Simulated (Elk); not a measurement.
The system is CdSe.

```
Cd Se
1.0
     0.00000    3.07027    3.07027
     3.07027    0.00000    3.07027
     3.07027    3.07027    0.00000
Cd Se
1 1
Direct
  0.00000 0.00000 0.00000
  0.25000 0.25000 0.25000
```

Measurements of this composition are mostly on another form, of space group No. 186.

Base run:

- Program: Elk 11.2.3 (patched build)
- Functional: PBE
- Potentials or basis: APW+lo
- rgkmax: 8
- k mesh: 8 × 8 × 8
- Occupations: fermi-dirac, width 0.05 eV
- Spin: no spin polarisation

Its results: band gap on the k mesh 0.55 eV, direct.

Problem. The run is repeated on the same cell with these changes: spin from no spin polarisation to spin-orbit coupling, no magnetisation; tasks from [0, 21, 33, 43, 53] to [0, 21]. What comes out?

Solution. Band gap on the k mesh 0.43 eV, direct.

Caveats: some core charge leaks from the spheres; spin-orbit coupling enters by a second variation, which tends to give splittings of heavy p shells too low and no reliable volumes (some runs).

Wall times with 2 atoms in the input: PBE band structure, 27 s; PBE band structure with spin-orbit coupling, 1.9 min. They ran on 4 threads of Arm Neoverse V1. Launch command: `OMP_NUM_THREADS=4 elk`. Each time covers all that its run computed. The hosts were shared with other jobs, which can slow a run.
